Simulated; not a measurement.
# GaP: single points about a listed cell

Aim: see how energy, forces, stress and gap of GaP answer to random distortions, further strains and shifts. Nothing is relaxed unless a step says so.

Computed with an electronic-structure code (DFT PBE, scalar-relativistic, plane waves, PAW, unless a step's input says otherwise).

1 further run of the same task is left out (set aside as unsound or not needed).

## Step 1: The structure to begin with

Symmetry: F-43m, No. 216, cubic system. Conventional cell: a = 5.450 Å, b = 5.450 Å, c = 5.450 Å, α = 90.00°, β = 90.00°, γ = 90.00°. Ga (site symmetry -43m) has 4 P at 2.36 Å as nearest neighbours. P (site symmetry -43m) is surrounded by 4 Ga at 2.36 Å.

As a file:

```
CELL_PARAMETERS angstrom
0.00000 2.72525 2.72525
2.72525 0.00000 2.72525
2.72525 2.72525 0.00000
ATOMIC_POSITIONS crystal
Ga 0.00000 0.00000 0.00000
P 0.75000 0.75000 0.75000
```

The structure comes from the Crystallography Open Database.

## Step 2: A distortion that keeps the symmetry

Against the listed cell: strain xx, yy, zz, yz, xz, xy = +4.7, +4.7, +4.7, +0.0, +0.0, +0.0 %.

File input.yaml:

```yaml
crystal:
  lattice:
    - [0.0, 2.854045315, 2.854045315]
    - [2.854045315, 0.0, 2.854045315]
    - [2.854045315, 2.854045315, 0.0]
  atoms:
    - { symbol: Ga, position: [0.0, 0.0, 0.0] }
    - { symbol: P, position: [0.75, 0.75, 0.75] }
basis:
  ecutwfc: 420
kpoints:
  mp_grid: { grid: [8, 8, 8] }
hamiltonian:
  xc: pbe
scf:
  occupations: { method: gaussian, width: 0.02 }
output:
  forces: true
  stress: true
  eigenvalues: true
```

Command:

```
dft run input.yaml --threads 1 --pin off --max-ram 1331MiB --backend cpu --events-out ev --progress --plain --runs-dir out
```

The log of the run, shortened:

```text
Warning: RAYON_NUM_THREADS=1 ignored (pool sized by the plan → 1); use --threads N
[...]
Pseudopotentials: kind: paw
Pseudopotential: Ga, paw, valence charge 13, recommended cutoff 420 eV (normal), Ga.paw
Pseudopotential: P, paw, valence charge 5, recommended cutoff 420 eV (normal), P.paw
Functional definition: PBE
[...]
Crystal: 2 atoms, lattice volume = 46.496 Å³
Basis set: ecut = 420 eV, 893 PW (Γ), exchange–correlation on 54×54×54 points (8 copies of the dense FFT grid, shifted against one another)
Bands: 13, of which v1, the nominal top of the filled ones, is band 9 counted from 1 (8 counted from 0)
Symmetry: 24 space group operations
Space group: F-43m (ITA 216), of the structure as read, at distance tolerance 3.6e-5 Å
k-points: 29 of 512 (time reversal used)
[...]
SCF iter   1: F=—  HF=-4539.451268 eV  |F-HF|=—  |Δ(HF+E_count)|=         —  Δρ=1.47e-3  dr2=1.58e-3  ethr=1.77e-3  ⟨swp⟩=6.4  Hψ=2501  notcnv=0
[...]
SCF iter   6: F=-4539.450789 eV  HF=-4539.450789 eV  |F-HF|=2.95e-8  |Δ(HF+E_count)|=   6.17e-7  Δρ=8.63e-6  dr2=4.12e-8  ethr=5.56e-10  ⟨swp⟩=5.0  Hψ=2190  notcnv=0
[...]
SCF converged after 6 iterations
Free energy (F): -4539.450789 eV
[...]
E sigma→0 (E₀):  -4539.450789 eV
Fermi energy:    5.822347 eV
[...]
--- Forces (eV/Å), atoms counted from 1 ---
  atom   1  Ga    -0.00000000     0.00000000     0.00000000
  atom   2  P      0.00000000     0.00000000    -0.00000000
[...]
--- Stress (GPa, compression-positive) ---
       -6.475324       0.000000      -0.000000
        0.000000      -6.475324       0.000000
       -0.000000       0.000000      -6.475324
  P = ⅓ Tr σ = -6.4753 GPa (-64.753 kbar)
--- Band table (eV; the first three rows and the last of 29) ---
  k-point 0: bands = ["-8.9070", "-8.9070", "-8.9070", "-8.8433", "-8.8433", "-6.0760", "5.4595", "5.4595", "5.4595", "6.1846", "9.3503", "9.3503", "9.3503"]
[...]
```

Run time: 5 s. Hardware: 1 thread of an x86-64 CPU, shared host; peak memory 0.33 GiB.

## Step 3: Changed: occupations.method tetrahedron_uncorrected, lower_state_search light, width left out

input.yaml: that of step 2 with these lines changed.

```diff
@@ -15,6 +15,7 @@
 scf:
-  occupations: { method: gaussian, width: 0.02 }
+  occupations: { method: tetrahedron_uncorrected }
+  lower_state_search: light
 output:
   forces: true
+  eigenvalues: true
   stress: true
-  eigenvalues: true
```

Command:

```
dft run input.yaml --threads 1 --pin off --max-ram 1331MiB --backend cpu --events-out ev --progress --plain --runs-dir out
```

The log of the run, shortened:

```text
Warning: RAYON_NUM_THREADS=1 ignored (pool sized by the plan → 1); use --threads N
[...]
[... 4 set-up lines as earlier in the session ...]
[...]
Crystal: 2 atoms, lattice volume = 46.496 Å³
Basis set: ecut = 420 eV, 893 PW (Γ), exchange–correlation on 54×54×54 points (8 copies of the dense FFT grid, shifted against one another)
Bands: 13, of which v1, the nominal top of the filled ones, is band 9 counted from 1 (8 counted from 0)
[... 2 set-up lines as earlier in the session ...]
k-points: 29 of 512 (time reversal used)
[...]
SCF iter   1: F=—  HF=-4539.451271 eV  |F-HF|=—  |Δ(HF+E_count)|=         —  Δρ=1.47e-3  dr2=1.58e-3  ethr=1.77e-3  ⟨swp⟩=6.5  Hψ=2507  notcnv=0
[...]
SCF iter   6: F=-4539.450789 eV  HF=-4539.450789 eV  |F-HF|=2.74e-8  |Δ(HF+E_count)|=   6.14e-7  Δρ=8.30e-6  dr2=3.96e-8  ethr=5.56e-10  ⟨swp⟩=4.0  Hψ=1872  notcnv=0
[...]
SCF converged after 6 iterations
Free energy (F): -4539.450789 eV
[...]
E sigma→0 (E₀):  -4539.450789 eV
Fermi energy:    5.459486 eV
[...]
--- Forces (eV/Å), atoms counted from 1 ---
  atom   1  Ga    -0.00000000    -0.00000000     0.00000000
  atom   2  P      0.00000000     0.00000000     0.00000000
[...]
--- Stress (GPa, compression-positive) ---
       -6.475326      -0.000000      -0.000000
       -0.000000      -6.475326       0.000000
        0.000000       0.000000      -6.475326
  P = ⅓ Tr σ = -6.4753 GPa (-64.753 kbar)
--- Band table (eV; the first three rows and the last of 29) ---
  k-point 0: bands = ["-8.9070", "-8.9070", "-8.9070", "-8.8433", "-8.8433", "-6.0760", "5.4595", "5.4595", "5.4595", "6.1846", "9.3503", "9.3503", "9.3503"]
[...]
```

Run time: 4.8 s. Hardware: 1 thread of an x86-64 CPU, shared host; peak memory 0.32 GiB.

| run | ending | energy change | pressure (GPa) | gap (eV) | force (eV/Å) | cycles | time |
| --- | --- | --- | --- | --- | --- | --- | --- |
| step 2 | converged | 0 | -6.5 | 0.73 | 0.00 | 6 | 5 s |
| variant | converged | 0.0 meV/atom (σ→0) | -6.5 | 0.73 | 0.00 | 6 | 4.8 s |

The changed input (smearing and search for lower states) leaves the energy the same to the digits printed.

## Step 4: A random distortion, cell strained

The change: strain xx, yy, zz, yz, xz, xy = +2.7, +5.1, +6.3, +0.9, +0.1, +0.1 %; atoms moved by 0.06 Å root mean square, at most 0.06 Å.

File input.yaml:

```yaml
crystal:
  lattice:
    - [0.00490545, 2.8888467575, 2.92103196]
    - [2.8008211825, 0.0272797525, 2.8986576575]
    - [2.8003306375, 2.86598191, 0.0277702975]
  atoms:
    - { symbol: Ga, position: [0.0061939272, 0.0119145033, -0.0174369324] }
    - { symbol: P, position: [0.7438060728, 0.7380854967, 0.7674369324] }
basis:
  ecutwfc: 420
kpoints:
  mp_grid: { grid: [8, 8, 8] }
hamiltonian:
  xc: pbe
scf:
  occupations: { method: gaussian, width: 0.02 }
output:
  forces: true
  stress: true
  eigenvalues: true
  write_density: true
  write_potential: true
  elf: true
  volumetric_format: npy
```

Command:

```
dft run input.yaml --threads 1 --pin off --max-ram 1331MiB --backend cpu --events-out ev --progress --plain --runs-dir out
```

The log of the run:

```text
Warning: RAYON_NUM_THREADS=1 ignored (pool sized by the plan → 1); use --threads N
Engine: dft, x86_64-unknown-linux-gnu
[... 4 set-up lines as earlier in the session ...]
  parameter kappa = 0.804
  parameter beta = 0.06672455060314922
  exchange = pbe_x(kappa = kappa, mu = beta*pi^2/3)
  correlation = pbe_c(beta = beta)
Crystal: 2 atoms, lattice volume = 46.408 Å³
Basis set: ecut = 420 eV, 917 PW (Γ), exchange–correlation on 60×54×54 points (8 copies of the dense FFT grid, shifted against one another)
Bands: 13, of which v1, the nominal top of the filled ones, is band 9 counted from 1 (8 counted from 0)
Symmetry: 1 space group operations
Space group: P1 (ITA 1), of the structure as read, at distance tolerance 3.6e-5 Å
k-points: 260 of 512 (time reversal used)
Non-local potential: Ga, projectors of the file, l = 0: 2, l = 1: 2, l = 2: 3, l = 3: 1
Non-local potential: P, projectors of the file, l = 0: 2, l = 1: 2, l = 2: 2
PAW form: soft (Blöchl's): semilocal exchange-correlation on the pseudo side does not see the compensation charge
PAW one-centre angular grid: Ga, 590 points (default); XC on 64 Gauss nodes
PAW one-centre angular grid: P, 110 points (default); XC on 64 Gauss nodes
Initial density: superposition of atomic densities (neutral atoms: chi_scale 0, normalization atom), corrected by the library's trained network
Initial wavefunctions: pseudopotential atomic-orbital guess
Functional: x = pbe(κ = 0.804, μ = 0.2195149727645171), c = pbe(β = 0.06672455060314922)
SCF iter   1: F=—  HF=-4539.392582 eV  |F-HF|=—  |Δ(HF+E_count)|=         —  Δρ=1.40e-3  dr2=1.33e-3  ethr=1.77e-3  ⟨swp⟩=6.5  Hψ=22619  notcnv=0
preconditioner: auto → none  [insulator: Δε(μ)=0.355 eV  Ē_g=14.957 eV  σ=0.020 eV  W_gap=1.00  n_scr=14 (ndim 8)  ℏωp=23.1 eV  f_vac=0.031  D(μ)=0.00/eV (n_scr^D=0)  ε∞_Penn≈3.4]
SCF iter   2: F=—  HF=-4539.392045 eV  |F-HF|=—  |Δ(HF+E_count)|=   5.37e-4  Δρ=8.81e-4  dr2=3.25e-4  ethr=7.41e-6  ⟨swp⟩=2.2  Hψ=8919  notcnv=0
SCF iter   3: F=—  HF=-4539.391978 eV  |F-HF|=—  |Δ(HF+E_count)|=   6.70e-5  Δρ=2.66e-4  dr2=4.37e-5  ethr=1.81e-6  ⟨swp⟩=2.0  Hψ=6399  notcnv=0
SCF iter   4: F=—  HF=-4539.392019 eV  |F-HF|=—  |Δ(HF+E_count)|=   4.06e-5  Δρ=1.27e-4  dr2=9.76e-6  ethr=2.43e-7  ⟨swp⟩=2.0  Hψ=4138  notcnv=0
SCF iter   5: F=—  HF=-4539.392028 eV  |F-HF|=—  |Δ(HF+E_count)|=   9.15e-6  Δρ=3.81e-5  dr2=7.44e-7  ethr=5.42e-8  ⟨swp⟩=3.0  Hψ=5746  notcnv=0
SCF iter   6: F=-4539.392028 eV  HF=-4539.392028 eV  |F-HF|=1.70e-8  |Δ(HF+E_count)|=   4.78e-7  Δρ=9.51e-6  dr2=3.09e-8  ethr=5.56e-10  ⟨swp⟩=10.9  Hψ=32844  notcnv=0
SCF 1 converged in 6 iterations: F = -4539.392028 eV  dr2 = 3.09e-8
  Residual-converged pass: ⟨swp⟩=1.1  Hψ=4461  notcnv=0  max |occ|·‖R‖ = 7.1e-9 eV (tolerance 1.0e-8 eV)  dr2=3.09e-8  dr2_onsite=1.21e-8  max |Δocc| = 1.5e-44
SCF converged after 6 iterations
Free energy (F): -4539.392028 eV
Harris-Foulkes:  -4539.392028 eV  (|F-HF|=1.70e-8)
Internal energy: -4539.392028 eV  (E = F + TS)
E sigma→0 (E₀):  -4539.392028 eV
Fermi energy:    6.025986 eV
--- Per-component energies (eV) ---
  E_band       = -82.498928
  E_kinetic    = 182.477534
  E_local      = -2291.146149  (includes V_loc(G=0)·N_el)
  E_nonlocal   = 458.745103
  E_hartree    = 1052.027310
  E_xc         = -128.797915
  E_vxc        = -116.387147  (∫ρ·V_xc dr)
  E_paw        = -2558.969589  (= ΣΔE_a)
  E_vpaw       = -420.236972  (= ΣTr[D̂ρ^β])
  E_aug_tail   = -0.000117  (compensation charges beyond the density's cutoff)
  E_ewald      = -1253.728206
  E_smearing   = -0.000000  (= −TS)
  E_closure    = -0.000000  (closes the sum)
  Σ components = -4539.392028   (vs F -4539.392028, Δ=0.00e0)
--- Forces (eV/Å), atoms counted from 1 ---
  atom   1  Ga     0.03889622     0.43553770    -0.73165445
  atom   2  P     -0.03888789    -0.43553681     0.73165949
  max |Σ_I F_I| component: 8.33e-6 eV/Å
--- Stress (GPa, compression-positive) ---
       -4.716863      -1.256642       0.655736
       -1.256642      -6.253850      -0.983547
        0.655736      -0.983547      -7.194557
  P = ⅓ Tr σ = -6.0551 GPa (-60.551 kbar)
--- Band table (eV; the first three rows and the last of 260) ---
  k-point 0: bands = ["-8.9295", "-8.9182", "-8.9084", "-8.8549", "-8.8497", "-6.0704", "5.2005", "5.3507", "5.8466", "6.2053", "9.2340", "9.3369", "9.6247"]
  k-point 1: bands = ["-8.9326", "-8.9155", "-8.9098", "-8.8549", "-8.8497", "-5.9061", "4.1127", "5.0667", "5.2052", "7.0264", "9.5019", "9.7176", "9.9139"]
  k-point 2: bands = ["-8.9462", "-8.9099", "-8.9072", "-8.8544", "-8.8491", "-5.4477", "2.1857", "4.7561", "4.8685", "6.8557", "9.7858", "10.2895", "11.2636"]
  k-point 259: bands = ["-8.9625", "-8.9055", "-8.8982", "-8.8525", "-8.8446", "-4.4835", "-0.4064", "4.3368", "4.8482", "6.7987", "9.7557", "10.6999", "13.3876"]
```

Run time: 50 s. Hardware: 1 thread of an x86-64 CPU, shared host; peak memory 0.48 GiB.

Density in a lattice plane of the grid's cell (edges 4.11 and 4.01 Å, at 0.012 of the third edge), which holds Ga.

Ten even steps from '0' (0.02 e/Å³) to '9' (46.92 e/Å³):
```
874100000000000000000014
343100000000000000000001
011000000000000000000000
000000000000000000000000
000000000000000000000000
000000000000000000000000
000000000000000000000000
000000000000000000000000
000000000000000000000000
000000000000000000000000
000000000000000000000000
000000000000000000000000
000000000000000000000000
000000000000000000000000
000000000000000000000000
000000000000000000000000
000000000000000000000000
100000000000000000000011
521000000000000000000135
963100000000000000000137
```
Columns run along the first of these edges and rows up along the second, over one cell in 24 and 20 even steps from the bottom left corner. Atoms in the plane (fractional): Ga at (0.01, 0.98).

ELF in the same plane.

Values, 12 rows by 12 columns:
```
0.04 0.03 0.13 0.29 0.54 0.69 0.68 0.69 0.69 0.50 0.27 0.12
0.15 0.11 0.17 0.28 0.52 0.76 0.76 0.74 0.77 0.73 0.48 0.26
0.27 0.24 0.25 0.28 0.49 0.75 0.78 0.74 0.74 0.79 0.71 0.44
0.39 0.25 0.23 0.26 0.44 0.68 0.76 0.74 0.71 0.75 0.75 0.63
0.44 0.27 0.20 0.21 0.30 0.50 0.67 0.74 0.76 0.76 0.73 0.64
0.43 0.22 0.11 0.09 0.13 0.27 0.48 0.67 0.77 0.80 0.76 0.64
0.42 0.20 0.07 0.03 0.04 0.09 0.25 0.49 0.67 0.75 0.73 0.63
0.40 0.23 0.09 0.03 0.02 0.03 0.11 0.27 0.44 0.51 0.51 0.48
0.26 0.25 0.16 0.07 0.04 0.04 0.08 0.18 0.28 0.28 0.27 0.27
0.20 0.24 0.22 0.18 0.13 0.11 0.13 0.19 0.24 0.24 0.21 0.16
0.05 0.17 0.24 0.28 0.31 0.30 0.30 0.31 0.29 0.25 0.16 0.04
0.31 0.05 0.20 0.30 0.49 0.53 0.53 0.53 0.47 0.29 0.19 0.04
```
Columns run along the first of these edges and rows up along the second, over one cell in 12 and 12 even steps from the bottom left corner. Atoms in the plane (fractional): Ga at (0.01, 0.98).

Both are smooth fields of the valence electrons: close to the nuclei they are not physical.

Outside the cores ELF peaks at 0.92 on the P–Ga line, 1.0 Å from P.

## Step 5: Summary of results

```
step                                  case  energy (meV/atom)  pressure (GPa)  largest force (eV/Å)  gap on the mesh (eV)
   2  a distortion that keeps the symmetry               +0.0            -6.5                  0.00                  0.73
   4    a random distortion, cell strained              +29.4            -6.1                  0.85                  0.36
```

Energies are counted from step 2, with the smearing taken to zero. 

What this shows: Among the distorted cells of the listed formula and level the largest force, 0.85 eV/Å, comes in step 4, shared by 2 atoms. Among the distorted cells of the listed formula and level the gap runs from 0.36 eV to 0.73 eV.

These are semilocal Kohn-Sham gaps, which aren't the measured quantity. Such gaps usually fall short of the measured ones.
